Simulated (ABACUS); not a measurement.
# BaO: single point with PBEsol

The system is BaO.

```
Ba O
1.0
     3.81863    0.00000    0.00000
    -1.90932    3.30703    0.00000
     0.00000    0.00000    6.65420
Ba O
2 2
Direct
  0.66667 0.33333 0.75000
  0.33333 0.66667 0.25000
  0.00000 0.00000 0.00000
  0.00000 0.00000 0.50000
```

The cell comes from a database or a generator and needn't be the stable form of this composition.

```json
{
 "Program": "ABACUS 3.10.1",
 "Task": "single point",
 "Functional": "PBEsol",
 "Potentials or basis": "PseudoDojo NC SR 0.4.1 PBEsol standard",
 "Cutoff": "1143 eV",
 "Density cutoff": "4572 eV",
 "Basis": "plane waves",
 "k mesh": "8 × 8 × 4",
 "Occupations": "fermi-dirac, width 0.05 eV",
 "Spin": "no spin polarisation",
 "Radial cutoff of the potentials (pseudo_rcut)": "7 bohr",
 "SCF threshold on the density": "1e-08",
 "Max SCF steps": "100",
 "Eigensolver": "dav",
 "Mixing": "broyden",
 "Mixing share": "0.7",
 "Symmetry key": "1",
 "Bands": "20"
}
```

```yaml
Pressure: -3.0 GPa
Band_gap_on_the_k_mesh: 2.35 eV, indirect (least direct gap 2.42 eV)
```

Stress tensor (GPa, compression positive):
```
-2.92  0.00  0.00
 0.00 -2.92  0.00
 0.00  0.00 -3.29
```

Levels at points of the mesh, in eV from the valence-band top:
| k point | band 13 | band 14 | band 15 | band 16 | band 17 | band 18 | band 19 | band 20 |
| --- | --- | --- | --- | --- | --- | --- | --- | --- |
| (0.00, 0.00, 0.00) | -0.98 | -0.86 | -0.86 | 0.00 | 3.01 | 3.85 | 4.09 | 5.14 |
| (0.50, 0.50, 0.00) | -1.14 | -0.69 | -0.27 | -0.06 | 2.35 | 4.78 | 4.92 | 7.00 |
| (0.00, 0.00, 0.50) | -0.96 | -0.96 | -0.96 | -0.96 | 3.98 | 3.98 | 5.45 | 5.45 |
| (0.50, 0.50, 0.50) | -1.10 | -1.10 | -0.84 | -0.84 | 3.68 | 3.68 | 5.39 | 5.39 |

Run time: 18 s on 4 MPI ranks on Intel(R) Xeon(R) 6975P-C (Granite Rapids), on a shared host, peak memory 0.6 GiB a rank.

Caveat: this release of the barium file is off; spin-orbit coupling is left out, which moves the levels of the heavy elements. A k mesh can miss the band edges.
